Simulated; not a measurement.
**Hg on an In site in In2O3**

All numbers are calculated (PBEsol, collinear spin where a state has unpaired electrons to hold, no spin-orbit coupling; PAW set soft_2, 420 eV, k-mesh 2×2×2 shifted by half a step), not measured.

The relaxed host crystal (Kohn–Sham gap 1.11 eV over the whole zone):

```xyz
10
Lattice="2.7562 1.5913 4.8457 -2.7562 1.5913 4.8457 0.0000 -3.1826 4.8457" Properties=species:S:1:pos:R:3 pbc="T T T"
In    0.0000    0.0000    9.3409
In    0.0000    0.0000   12.4648
In    0.0000    0.0000    5.1962
In    0.0000    0.0000    2.0723
O    -1.9408   -0.1789    6.0571
O     0.8154    1.7702    6.0571
O     1.1253   -1.5913    6.0571
O     1.9408    0.1789    8.4800
O    -1.1253    1.5913    8.4800
O    -0.8154   -1.7702    8.4800
```

Supercell of 40 atoms, rows of the matrix [[-1,1,1],[1,-1,1],[1,1,-1]] times the cell vectors; Hg on an In site at (0.643, 0.643, 0.643) in fractions of the cell above. Atoms are relaxed at the host's cell; charged cells sit in a uniform background.

Distances from the Hg atom (Å), by shell of the perfect crystal:

```
shell  perfect crystal  charge 0  charge -1
  3 O             2.13      2.21       2.20
  3 O             2.26      2.37       2.56
 1 In             3.12      3.16       3.30
 3 In             3.26      3.28       3.32
```

```
charge  moment of the cell (μB)  moment on Hg (μB)  gap of the cell on the mesh (eV)                         carriers
     0                     1.00               0.17                              0.00  level in the gap, partly filled
    -1                     0.00               0.00                              2.03                none in the bands
```

On this mesh the host's own supercell has a gap of 2.53 eV.

At charge 0 a level in the gap is left partly filled; a distortion or another spin state could split it and lower the energy.

Task: Which charge does the defect take as the Fermi level crosses the gap?

Result: Charge-transition levels, with point-charge and potential-alignment terms: (0/-1) lies 0.70 eV above the valence band top. Lowest charge for a Fermi level at the valence band top: 0, at mid gap: 0, at the conduction band bottom: -1 (among the charges 0, -1).

Formation energy of the neutral defect: 4.65 eV, taking atoms from and to the elements' standard states (no corrections for gases), so it belongs to those chemical potentials alone.

Caveats: semilocal functionals make gaps too small, which shifts levels too; small supercell, so energies and levels can be off by tenths of an eV; the atoms kept the symmetry of the start, so a distorted state could lie lower; the program doubts the potential alignment, as is usual in cells this small.

Time and hardware: 6 of the runs behind this needed 3.5 s to 2.3 min of wall time each (median 22 s), on 8 threads of Arm Neoverse V2. Of these: PBEsol single point (40 atoms), 3.5 s; PBEsol cell relaxation (10 atoms), 10 s; PBEsol relaxation (2 runs, 40 atoms), 35 to 76 s each; PBEsol phonon run, 2.3 min. Launch command: `dft run input.yaml --threads 8 --pin off --max-ram 16384MiB --backend cpu --events-out ev --progress --plain --runs-dir out`. Each time covers all that its run computed. The machines were shared with other jobs. The program was a development build.
